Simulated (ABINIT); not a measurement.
# MnO (Fm-3m) in ABINIT: notebook, part 2 of 2

ABINIT 10.8.3 (patched build). Earlier steps stand in the parts before.

### Step 5. Relaxation of cell and atoms, LDA, collinear spin, ferromagnetic start

The input, run.abi:

```
pp_dirpath "./"
pseudos "Mn.LDA_PW-JTH.xml, O.LDA_PW-JTH.xml"

acell 3*1.0 Angstrom
rprim
     0.0000000000     2.2239077028     2.2239077028
     2.2239077028     0.0000000000     2.2239077028
     2.2239077028     2.2239077028     0.0000000000
ntypat 2
znucl 25 8
natom 2
typat 1 2
chkprim 0
chksymtnons 0
tolsym 1.0e-6
xred
            0.0            0.0            0.0
            1/2            1/2            1/2

ecut 26.0
pawecutdg 48.0
ecutsm 0.5

kptopt 1
ngkpt 8 8 8
nshiftk 1
shiftk 0.0 0.0 0.0

ixc 7

nband 16
occopt 3
tsmear 0.05 eV

nsppol 2
spinat
     0.0000000000     0.0000000000     4.0000000000
     0.0000000000     0.0000000000     0.0000000000

nstep 80
tolvrs 1.0e-10

iomode 3
prteig 0
prtebands 0
prtwf 0
prtden 0

ionmov 2
optcell 2
ntime 50
tolmxf 2.0e-5
dilatmx 1.08
```

Potentials or basis: JTH PAW LDA v2.0.

Started as:

```bash
$ mpirun --bind-to none -np 4 abinit run.abi > log 2>&1
```

run.abo:

```text
.Version 10.8.3 of ABINIT
 Symmetries : space group Fm -3 m (#225); Bravais cF (face-center cubic)
================================================================================
 Values of the parameters that define the memory need of the present run
     intxc =       0    ionmov =       2      iscf =      17    lmnmax =      18
     lnmax =       6     mgfft =      30  mpssoang =       3    mqgrid =    3001
     natom =       2  nloc_mem =       2    nspden =       2   nspinor =       1
    nsppol =       2      nsym =      48    n1xccc =       1    ntypat =       2
    occopt =       3   xclevel =       1
       mpw =        1209          nfft =       27000          nkpt =          29
Pmy_natom=         1
 PAW method is used; the additional fine FFT grid is defined by:
   mgfftf=        45    nfftf =     91125
================================================================================
================================================================================

--------------------------------------------------------------------------------
------------- Echo of variables that govern the present computation ------------
--------------------------------------------------------------------------------
 -outvars: echo values of preprocessed input variables --------
            acell      1.8897261259E+00  1.8897261259E+00  1.8897261259E+00 Bohr
              amu      5.49380500E+01  1.59994000E+01
          chkprim           0
      chksymtnons           0
          dilatmx      1.08000000E+00
             ecut      2.60000000E+01 Hartree
           ecutsm      5.00000000E-01 Hartree
           ionmov           2
              ixc           7
[... 821 lines left out ...]
internal            : -1.21078967248657E+02
'-kT*entropy'       : -3.65859620480181E-04
total_energy_dc     : -1.21079333108277E+02
total_energy_dc_eV  : -3.29473649961513E+03
...

--- !EnergyTermsWithPAWCore
iteration_state     : {dtset: 1, itime: 6, icycle: 1, }
comment             : 'Components of total free energy, including PAW core contributions'
Total energy        : -1.23134056748198E+03
Total energy DC     : -1.23134056686419E+03
Total energy (eV)   : -3.35064837820975E+04
Total energy DC (eV): -3.35064837652867E+04
...

 Cartesian components of stress tensor (hartree/bohr^3)
  sigma(1 1)=  1.60821980E-08  sigma(3 2)=  0.00000000E+00
  sigma(2 2)=  1.60821980E-08  sigma(3 1)=  0.00000000E+00
  sigma(3 3)=  1.60821980E-08  sigma(2 1)=  0.00000000E+00

-Cartesian components of stress tensor (GPa)         [Pressure= -4.7315E-04 GPa]
- sigma(1 1)=  4.73154602E-04  sigma(3 2)=  0.00000000E+00
- sigma(2 2)=  4.73154601E-04  sigma(3 1)=  0.00000000E+00
- sigma(3 3)=  4.73154601E-04  sigma(2 1)=  0.00000000E+00

== END DATASET(S) ==============================================================
================================================================================

 -outvars: echo values of variables after computation  --------
            acell      5.6252695177E+00  5.6252695177E+00  5.6252695177E+00 Bohr
           etotal     -1.2107933311E+02
            fcart     -0.0000000000E+00 -0.0000000000E+00 -0.0000000000E+00
                      -0.0000000000E+00 -0.0000000000E+00 -0.0000000000E+00
            rprim      0.0000000000E+00  7.0710678119E-01  7.0710678119E-01
                       7.0710678119E-01  0.0000000000E+00  7.0710678119E-01
                       7.0710678119E-01  7.0710678119E-01  0.0000000000E+00
           strten      1.6082198039E-08  1.6082198018E-08  1.6082198018E-08
                       0.0000000000E+00  0.0000000000E+00  0.0000000000E+00
           xangst      0.0000000000E+00  0.0000000000E+00  0.0000000000E+00
                       2.1048903158E+00  2.1048903158E+00  2.1048903158E+00
             xred      0.0000000000E+00  0.0000000000E+00  0.0000000000E+00
                       5.0000000000E-01  5.0000000000E-01  5.0000000000E-01
 Calculation completed.
```

Hardware: 4 MPI ranks of Arm Neoverse V2, shared host.

Results:

| Item | Value |
| --- | --- |
| Free energy | -3294.7365 eV |
| Relaxed volume | 9.33 Å³/atom |
| Relaxed cell | a = 2.977 Å, b = 2.977 Å, c = 2.977 Å, α = 60.00°, β = 60.00°, γ = 60.00° |
| Space group after relaxing (to 0.05 Å) | Fm-3m (No. 225) |
| Energy gained by relaxing | 92.4 meV/atom |
| Ionic steps | 6 |
| Pressure after relaxing | 0.0 GPa |
| Band gap on the k mesh | none (metal or under the smearing width) |
| Net moment | 3.93 μB per cell |
| Site moments | Mn +3.56; O +0.14 μB |

Step by step:
| step | energy change (eV) | largest force (eV/Å) | pressure (GPa) | volume (Å³) |
| --- | --- | --- | --- | --- |
| 1 | 0.0000 | 0.0000 | -15.60 | 22.00 |
| 2 | -0.0837 | 0.0000 | -11.07 | 20.96 |
| 3 | -0.1830 | 0.0000 | -2.17 | 18.92 |
| 4 | -0.1841 | 0.0000 | 1.44 | 18.49 |
| 5 | -0.1848 | 0.0000 | -0.06 | 18.66 |
| 6 | -0.1848 | 0.0000 | 0.00 | 18.65 |

Final structure:
```xyz
2
Lattice="0.0000 2.1049 2.1049 2.1049 0.0000 2.1049 2.1049 2.1049 0.0000" Properties=species:S:1:pos:R:3 pbc="T T T"
Mn    0.0000    0.0000    0.0000
O     2.1049    2.1049    2.1049
```

Caveat: the volume moved by over 15 %; a cell with one magnetic atom can't hold antiferromagnetic order, which such compounds often take; semilocal functionals often make such compounds metallic where correlation or magnetic order opens a gap, which also shifts bond lengths. With open d or f shells a metallic result of LDA can be an artefact of self-interaction; +U or a hybrid may open a gap.

### Step 6. Overview

```tsv
task	level	potentials or basis	cell	cutoff (eV)	cell freedom (optcell)	optimiser (ionmov)	cutoff smearing ecutsm (Ha)	force stop (Ha/bohr)	fine-grid cutoff	gap on the mesh (eV)	pressure (GPa)	moment (μB)	relaxed volume (Å³/atom)
relaxation of cell and atoms	LDA	PseudoDojo NC SR LDA v0.4.1 standard	relaxed	1306	2	2	0.5	2e-05	-	none	0.0	3.99	9.31
single point	LDA	PseudoDojo NC SR LDA v0.4.1 standard	cell relaxed	1306	-	-	-	-	-	none	0.0	3.99	-
single point	PBEsol	PseudoDojo NC SR PBEsol v0.4.1 standard	as given	1143	-	-	-	-	-	none	-8.4	4.81	-
relaxation of cell and atoms	LDA	JTH PAW LDA v2.0	relaxed	707	2	2	0.5	2e-05	1306.15 eV	none	0.0	3.93	9.33
```

Alike in all rows: spin collinear, ferromagnetic start; k mesh 8 × 8 × 8; smearing fermi-dirac 0.05 eV.

Caveats: a cell with one magnetic atom can't hold antiferromagnetic order, which such compounds often take; semilocal functionals often make such compounds metallic where correlation or magnetic order opens a gap, which also shifts bond lengths; the volume moved by over 15 % (some runs).

Absolute energies hang on the potentials; compare differences alone.
